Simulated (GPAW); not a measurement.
# TiAs (P6_3/mmc) in GPAW: single point with PBE

Aim: the single point of TiAs with PBE.

Everything below comes from runs of GPAW 26.7.0. Logs are shortened: lines on timing, memory, paths and dates and some standing lists are left out, and cuts for length are marked. The log counts tension as positive stress, the text compression.

### 1 Starting point

It takes space group P6_3/mmc (No. 194, hexagonal). The conventional cell has a = 3.650 Å, b = 3.650 Å, c = 12.300 Å, α = 90.00°, β = 90.00°, γ = 120.00°. As (site symmetry -6m2) has 6 Ti at 2.61 Å as nearest neighbours. As (site symmetry -3m) has 6 Ti at 2.61 Å as nearest neighbours. Ti (site symmetry 3m) is surrounded by 6 As at 2.61 Å.

### 2 Single point, PBE

run.py

```python
from ase.dft.bandgap import bandgap
from ase.io import read, write
from ase.units import GPa
from gpaw import GPAW, PW

atoms = read('POSCAR')

calc = GPAW(mode=PW(500),
            xc='PBE',
            kpts={'size': (5, 5, 2), 'gamma': True},
            occupations={'name': 'fermi-dirac', 'width': 0.05},
            nbands=61,
            convergence={'density': 1e-05, 'energy': 1e-05},
            maxiter=75,
            txt='gpaw.txt')
atoms.calc = calc
energy = atoms.get_potential_energy()
forces = atoms.get_forces()
stress = atoms.get_stress()
calc.write('gs.gpw')
write('result.traj', atoms)
print(f'Energy: {energy:.6f} eV')
print('Forces (eV/A):')
print(forces.round(4))
print('Stress (GPa):', (stress / GPa).round(3))
print('Fermi level:', round(calc.get_fermi_level(), 4), 'eV')
print(f'Gap: {bandgap(calc)[0]:.4f} eV, direct: {bandgap(calc, direct=True)[0]:.4f} eV')
```

POSCAR

```
TiAs
1.0
    3.6500000000      0.0000000000      0.0000000000
   -1.8250000000      3.1609927238      0.0000000000
    0.0000000000      0.0000000000     12.3000000000
As Ti
4 4
Direct
    0.6666666667      0.3333333333      0.2500000000
    0.3333333333      0.6666666667      0.7500000000
    0.0000000000      0.0000000000      0.5000000000
    0.0000000000      0.0000000000      0.0000000000
    0.6666666667      0.3333333333      0.8750000000
    0.3333333333      0.6666666667      0.3750000000
    0.6666666667      0.3333333333      0.6250000000
    0.3333333333      0.6666666667      0.1250000000
```

Potentials or basis: GPAW PAW data sets (gpaw-data 1.2.1), pw.

On the command line:

```
$ OMP_NUM_THREADS=1 python run.py
```

gpaw.txt:

```text
__  _  _
 | _ |_)|_||  |
 |__||  | ||/\| - 26.7.0

Input parameters:
  mode=PW(ecut=500.0),
  convergence={'density': 1e-05, 'energy': 1e-05},
  kpts=MonkhorstPack(size=(5, 5, 2), gamma=True),
  maxiter=75,
  nbands=61,
  occupations=Occupations(name='fermi-dirac', width=0.05),
  xc=XC(name='PBE')

Diagonalizing LCAO Hamiltonian
Converting LCAO to pw mode

            Ti

        As

            Ti

       Asi

            As
        Ti

       As

Atoms  # Å, Bohr magnetons
|   | symbol |         x |        y |         z |    initial magnetic moments |
|---|--------|-----------|----------|-----------|-----------------------------|
| 0 |     As |  1.825000 | 1.053664 |  3.075000 | ( 0.0000,  0.0000,  0.0000) |
| 1 |     As | -0.000000 | 2.107328 |  9.225000 | ( 0.0000,  0.0000,  0.0000) |
| 2 |     As |  0.000000 | 0.000000 |  6.150000 | ( 0.0000,  0.0000,  0.0000) |
| 3 |     As |  0.000000 | 0.000000 |  0.000000 | ( 0.0000,  0.0000,  0.0000) |
| 4 |     Ti |  1.825000 | 1.053664 | 10.762500 | ( 0.0000,  0.0000,  0.0000) |
| 5 |     Ti | -0.000000 | 2.107328 |  4.612500 | ( 0.0000,  0.0000,  0.0000) |
| 6 |     Ti |  1.825000 | 1.053664 |  7.687500 | ( 0.0000,  0.0000,  0.0000) |
| 7 |     Ti | -0.000000 | 2.107328 |  1.537500 | ( 0.0000,  0.0000,  0.0000) |

Unit cell  # Å
| periodic |         x |        y |         z |   lengths |     angles |
|----------|-----------|----------|-----------|-----------|------------|
|      yes |  3.650000 | 0.000000 |  0.000000 |  3.650000 |  90.000000 |
|      yes | -1.825000 | 3.160993 |  0.000000 |  3.650000 |  90.000000 |
|      yes |  0.000000 | 0.000000 | 12.300000 | 12.300000 | 120.000000 |

Number of symmetries: 12
Symmetry operations  # r_c * U_cc + t_c -> r_c
|    | kind |            matrix            |
|----|------|------------------------------|
|  0 |  σ   |  1, 1, 0,  0,-1, 0,  0, 0, 1 |
|  1 |  S6  |  1, 1, 0, -1, 0, 0,  0, 0,-1 |
|  2 |  E   |  1, 0, 0,  0, 1, 0,  0, 0, 1 |
|  3 |  C2  |  1, 0, 0, -1,-1, 0,  0, 0,-1 |
|  4 |  C2  |  0, 1, 0,  1, 0, 0,  0, 0,-1 |
|  5 |  C3  |  0, 1, 0, -1,-1, 0,  0, 0, 1 |
|  6 |  S6  |  0,-1, 0,  1, 1, 0,  0, 0,-1 |
|  7 |  σ   |  0,-1, 0, -1, 0, 0,  0, 0, 1 |
|  8 |  σ   | -1, 0, 0,  1, 1, 0,  0, 0, 1 |
|  9 |  i   | -1, 0, 0,  0,-1, 0,  0, 0,-1 |
| 10 |  C3  | -1,-1, 0,  1, 0, 0,  0, 0, 1 |
| 11 |  C2  | -1,-1, 0,  0, 1, 0,  0, 0,-1 |

BZ-sampling:
  Number of BZ points: 50
  Number of IBZ points: 10

  Monkhorst-Pack size: [5, 5, 2]
  Monkhorst-Pack shift: [0.0, 0.0, 0.25]

K-points  # in reciprocal-cell coordinates
|   |                                coordinates |     weight |
|---|--------------------------------------------|------------|
| 0 | (  0.00000000,   0.00000000,   0.00000000) | 0.02000000 |
| 1 | (  0.00000000,   0.00000000,   0.50000000) | 0.02000000 |
| 2 | (  0.20000000,   0.00000000,   0.00000000) | 0.12000000 |
| 3 | (  0.20000000,   0.00000000,   0.50000000) | 0.12000000 |
| 4 | (  0.40000000,  -0.20000000,   0.00000000) | 0.12000000 |
| 5 | (  0.40000000,  -0.20000000,   0.50000000) | 0.12000000 |
| 6 | (  0.40000000,   0.00000000,   0.00000000) | 0.12000000 |
| 7 | (  0.40000000,   0.00000000,   0.50000000) | 0.12000000 |
| 8 | (  0.40000000,   0.40000000,   0.00000000) | 0.12000000 |
| 9 | (  0.40000000,   0.40000000,   0.50000000) | 0.12000000 |

Plane wave coefficients: 3644
Cutoff: 500.0 eV

Spin-components: 1 (collinear spins)
Bands:           61
Projectors:      44
Spin-degeneracy: 2
Datatype:        complex128

Parallelization:
  kpt:    1
  domain: 1
  band:   1

Density:
  Valence electrons: 68.0
  Components: 1
  Grid points: [20 20 64]
  Charge: 0.0  # |e|

Potential:
  Grid points: [20 20 64]

species:
  As:
    name:    Arsenic
    Z:       33.0
    valence: 5
    core:    28
    charge:  0.0  # [|e|]
    compensation charges:
      type: gauss
      rc: 0.33  # [Å]
      lmax: 2
    cutoffs:
      filter: 1.87  # [Å]
      core: 2.96  # [Å]
    projectors
    | kind |    occ | energy [eV] | rcut [Å] |
    |------|--------|-------------|----------|
    |   4s |  2.000 |     -14.487 |    1.058 |
    |   4p |  3.000 |      -5.196 |    1.058 |
    |    s |        |      12.725 |    1.058 |
    |    p |        |      22.016 |    1.058 |
    |    d |        |       0.000 |    1.058 |

    Using partial waves for As as LCAO basis

  Ti:
    name:    Titanium
    Z:       22.0
    valence: 12
    core:    10
    charge:  0.0  # [|e|]
    compensation charges:
      type: gauss
      rc: 0.38  # [Å]
      lmax: 2
    cutoffs:
      filter: 2.23  # [Å]
      core: 1.02  # [Å]
    projectors
    | kind |    occ | energy [eV] | rcut [Å] |
    |------|--------|-------------|----------|
    |   3s |  2.000 |     -62.623 |    1.270 |
    |   4s |  2.000 |      -4.466 |    1.270 |
    |   3p |  6.000 |     -38.862 |    1.058 |
    |   4p |  0.000 |      -1.466 |    1.058 |
    |   3d |  2.000 |      -4.258 |    1.058 |
    |    d |        |      22.953 |    1.058 |

    Using partial waves for Ti as LCAO basis

Reference energy: -338907.951527  # eV

eigensolver:
  PPCG
  Converge bands: occupied
  niter=2

density mixing:
  MSR1-Mixer
  Pratt-step length: 0.05
  Maximum mixing coefficient: 0.75
  Old densities: 10
  SVD Regularization: 0.005
  Good broyden scale: 1.0
  Trust region scale: 1.0
  Backstep threshold: 4.0
  History deletion threshold: 6.0
  Fourier metric: weight=20.0, sigma=0.015

occupation numbers:
  Fermi-Dirac:
    width: 0.0500  # eV

poisson solver:
  ecut: 4000.0  # eV

xc functional:
  name: PBE with 2 nearest neighbor stencil

convergence criteria:
- Maximum integral of absolute [dens]ity change: 1e-05 electrons / valence electron
- Maximum [total energy] change in last 3 cyles: 1e-05 eV / valence electron
- Maximum integral of absolute [eigenst]ate change: 4e-08 eV^2 / valence electron
maximum number of iterations: 75

SCF iterations
|iter     | |      energy | eigst |  dens |
|---------|-|-------------|-------|-------|
|iter:   1| |  -53.066517 | +0.16 |       |
|iter:   2| |  -52.833958 | -2.13 | -1.21 |
|iter:   3| |  -52.340159 | -1.61 | -1.28 |
|iter:   4| |  -52.365075 | -3.04 | -1.64 |
|iter:   5| |  -52.996958 | -2.50 | -1.91 |
|iter:   6| |  -52.381232 | -2.75 | -1.40 |
|iter:   7| |  -52.380498 | -4.29 | -2.43 |
|iter:   8| |  -52.380537 | -4.78 | -2.90 |
|iter:   9| |  -52.380514c| -5.76 | -3.46 |
|iter:  10| |  -52.380510c| -6.30 | -3.86 |
|iter:  11| |  -52.380507c| -6.93 | -4.17 |
|iter:  12| |  -52.380506c| -7.80c| -4.77 |
|iter:  13| |  -52.380507c| -8.06c| -5.22c|

Converged in 13 steps
Energy contributions relative to reference atoms: (reference = -338907.951527)

Energy contributions:
  Kinetic:          76.730413
  Coulomb:         -73.513584
  Zero:             -0.285410
  External:          0.000000
  Xc:              -55.275581
  Entropy:          -0.072689
  Spinorbit:         0.000000
  ----------------------------
  Free energy:     -52.416851
  Extrapolated:    -52.380507

dipole moment: (-12.067121, -20.900866, -40.664574)  # |e|*Ang

Fermi level: 8.668
Eigenvalues  # (at kpt = [0.000, 0.000, 0.000])
| band index |      eig [eV] | occ [0-2] |
|------------|---------------|-----------|
|          0 |       -48.739 |     2.000 |
|        ... |               |           |
|         26 |         6.730 |     2.000 |
|         27 |         6.770 |     2.000 |
|         28 |         6.770 |     2.000 |
|         29 |         7.752 |     2.000 |
|         30 |         8.505 |     1.926 |
|         31 |         8.505 |     1.926 |
[... 8 lines left out ...]
|         40 |         9.564 |     0.000 |
|         41 |         9.564 |     0.000 |
|        ... |               |           |
|         60 |        18.158 |     0.000 |

No gap
No difference between direct/indirect transitions

Forces  # eV/Ang
|        x |        y |        z |
|----------|----------|----------|
| -0.00000 |  0.00000 |  0.00000 |  # As   0
|  0.00000 |  0.00000 | -0.00000 |  # As   1
|  0.00000 |  0.00000 |  0.00000 |  # As   2
| -0.00000 |  0.00000 |  0.00000 |  # As   3
| -0.00000 |  0.00000 |  0.86637 |  # Ti   4
| -0.00000 |  0.00000 |  0.86632 |  # Ti   5
|  0.00000 | -0.00000 | -0.86632 |  # Ti   6
|  0.00000 |  0.00000 | -0.86637 |  # Ti   7

Stress tensor  # eV/Ang^3
|        x |         y |         z |
|----------|-----------|-----------|
| 0.006087 |  0.000000 |  0.000000 |
| 0.000000 |  0.006087 | -0.000000 |
| 0.000000 | -0.000000 |  0.008471 |

# Writing to gs.gpw (mode='')
```

stdout:

```text
Energy: -52.380507 eV
Forces (eV/A):
[[-0.      0.      0.    ]
 [ 0.      0.     -0.    ]
 [ 0.      0.      0.    ]
 [-0.      0.      0.    ]
 [-0.      0.      0.8664]
 [-0.      0.      0.8663]
 [ 0.     -0.     -0.8663]
 [ 0.      0.     -0.8664]]
Stress (GPa): [ 0.975  0.975  1.357 -0.     0.     0.   ]
Fermi level: 8.6678 eV
Gap: 0.0000 eV, direct: 0.0000 eV
```

It took 39 s on 1 thread of AMD EPYC 7B13 (Zen 3), shared host; peak memory 0.24 GiB.

Results:

```
Free energy            : -52.4169 eV
Pressure               : -1.1 GPa
Largest force          : 0.866 eV/Å
Band gap on the k mesh : none (metal or under the smearing width)
```

Forces on the atoms (eV/Å):
```
As   0.000  0.000  0.000
As   0.000  0.000  0.000
As   0.000  0.000  0.000
As   0.000  0.000  0.000
Ti   0.000  0.000  0.866
Ti   0.000  0.000  0.866
Ti   0.000  0.000 -0.866
Ti   0.000  0.000 -0.866
```

Caveat: the k mesh is coarse (spacing up to 0.40 Å⁻¹), so the values aren't converged; the cutoff is short for stress and forces, so pressures can be off by a GPa or more.
